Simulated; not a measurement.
**A run on H₃OF**

```yaml
crystal:
  lattice:
    - [6.21, 0.0, 0.0]
    - [0.0, 4.172, 0.0]
    - [0.0, 0.0, 6.195]
  atoms:
    - { symbol: H, position: [0.396, 0.454, 0.262] }
    - { symbol: H, position: [0.104, 0.546, 0.762] }
    - { symbol: H, position: [0.896, 0.046, 0.238] }
    - { symbol: H, position: [0.604, 0.954, 0.738] }
    - { symbol: H, position: [0.604, 0.546, 0.738] }
    - { symbol: H, position: [0.896, 0.454, 0.238] }
    - { symbol: H, position: [0.104, 0.954, 0.762] }
    - { symbol: H, position: [0.396, 0.046, 0.262] }
    - { symbol: H, position: [0.307, 0.25, 0.053] }
    - { symbol: H, position: [0.193, 0.75, 0.553] }
    - { symbol: H, position: [0.807, 0.25, 0.447] }
    - { symbol: H, position: [0.693, 0.75, 0.947] }
    - { symbol: O, position: [0.4113, 0.25, 0.1755] }
    - { symbol: O, position: [0.0887, 0.75, 0.6755] }
    - { symbol: O, position: [0.9113, 0.25, 0.3245] }
    - { symbol: O, position: [0.5887, 0.75, 0.8245] }
    - { symbol: F, position: [0.351, 0.75, 0.3779] }
    - { symbol: F, position: [0.149, 0.25, 0.8779] }
    - { symbol: F, position: [0.851, 0.75, 0.1221] }
    - { symbol: F, position: [0.649, 0.25, 0.6221] }
kpoints:
  mp_grid: { grid: [4, 5, 4] }
scf:
  occupations: { method: fermi_dirac, width: 0.02 }
  n_extra_bands: 2
  initial_density: { chi_scale: 0.0 }
hamiltonian:
  xc: pbe
  pseudopotentials: { kind: nc }
output:
  forces: true
  stress: true
  populations: true
  efg:
    quadrupole_moments_barn: { H: 0.00285783, O: -0.02558 }
    contact_densities: true
```

```sh
dft run input.yaml --threads 1 --pin off --max-ram 2560MiB --backend cpu --events-out ev --progress --plain --runs-dir out
```

(1) Does this calculation finish, and if not, why?

Answers

(1) The input was rejected before any iteration. The program says:

```
Error: output.efg without hamiltonian.pseudopotentials.kind: paw|paw_fr|all_electron or hamiltonian.pseudopotentials.kind: all_electron — the all-electron EFG reconstruction needs the PAW one-centre densities; drop the efg request, or set kind: paw (paw_fr under spin-orbit coupling) (under a functional that reads the kinetic-energy density, kind: paw is refused in some combinations and carries risks of its own in the rest: see hamiltonian.xc for the refusals and hamiltonian.pseudopotentials.kind for the risks, both in the input reference; kind: paw is refused beside gw.static_remainder)
```

Against a sound input the change was `scf.n_extra_bands`: not typed → 2; `scf.initial_density.chi_scale`: not typed → 0.0; `hamiltonian.pseudopotentials`: {kind: paw} → {kind: nc}. The message points to `hamiltonian.pseudopotentials`.

With the sound settings the run converges and gives V_zz (10²¹ V/m²) H1 2.38 (η 0.15), H9 2.66 (η 0.16), O -13.12 (η 0.05), F -6.37 (η 0.08); a site carries the number of its first atom in the input. At this cell the principal stresses reach 6 GPa in size with PBE, which can matter for small gradients. The largest force is 1.2 eV/Å, so the atoms aren't at the calculated equilibrium and relaxing them would move these values.
